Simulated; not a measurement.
CaGa$_{2}$: strain energy, fitted

CaGa$_{2}$, P6/mmm, a = 4.314 Å, c = 3.995 Å. The structure is a Materials Project entry; whether it is the stable form wasn't checked. The program: PBEsol, PAW, 420 eV, Γ-centred 12×12×10 mesh on 3 atoms, Gaussian smearing 0.10 eV; no spin polarisation. Series: biaxial strain in the a-b plane, c and atoms relaxed; x is the strain in per cent. y is the free energy over the unstrained cell, V0 = 21.456 Å³/atom.

```tsv
x (%)	y (meV/atom)
-4.5	24.30
-3.0	10.33
-1.5	3.19
0.0	0.00
1.5	3.11
3.0	10.39
4.5	?
```

Fit y = c2 x² + c3 x³ to the other rows, turn c2 into a modulus, and predict the missing energy.

Least squares on the rows shown. y = 1.1759 x² − 0.0044043 x³. In eV per unit strain² c2 is 11.76; M is the biaxial modulus (E = M V0 ε²): 11.76 × 160.2 / (21.456) = 88 GPa. At x = 4.5 the fit asked for gives 23.41 meV/atom. The run gave 19.98 meV/atom, so the fit is 3.43 meV/atom too high, 14 % of the span of the series, against an rms of 0.36 meV/atom on the fitted rows. The row lies outside the fitted range. With a term in x⁴ added, a fit to the same known rows predicts 23.62 meV/atom, no real gain.

Wall time of the runs with 3 atoms in the input, where recorded: PBEsol single point, 10 s; PBEsol cell relaxation (6 runs), 69 s to 2 min each. They ran on one thread (processor not recorded). This isn't a like-for-like benchmark. The program was a development build.
